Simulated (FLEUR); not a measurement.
TiW: equation of state with SCAN

Crystal: TiW.

```
W Ti
1.0
     1.59373   -2.25463    0.00000
     1.59373    2.25463    0.00000
     0.00000    0.00000    4.46812
W Ti
1 1
Cartesian
  1.5937 0.0000 2.2341
  0.0000 0.0000 0.0000
```

The cell comes from a database or a generator and needn't be the stable form of this composition.

| Quantity | Value |
| --- | --- |
| Program | FLEUR MaX-R8.1 (later development tree) |
| Task | equation of state |
| Functional | SCAN |
| Potentials or basis | all-electron |
| Basis | FLAPW |
| Kmax | 4.71 1/bohr |
| k mesh | 10 × 10 × 6 |
| Occupations | fermi-dirac, width 0.05 eV |
| Spin | no spin polarisation |

```json
{
 "Equilibrium volume": "15.71 Å³/atom",
 "Bulk modulus at fixed shape and positions": "210 GPa"
}
```

Energy against volume, from the lowest point:
| volume (Å³/atom) | energy (meV/atom) |
| --- | --- |
| 15.092 | 13.29 |
| 15.413 | 0.00 |
| 16.055 | 0.79 |
| 16.697 | 32.66 |
| 17.018 | 58.54 |

Caveat: the meta-GGA is that of a development version, with a GGA for the radial functions and cores and without core tails; the cell was scaled at fixed shape and fractional positions, which overstates the stiffness of a crystal with free parameters, most of all of layers and chains. The run has no spin-orbit coupling, so splittings on W are missing.
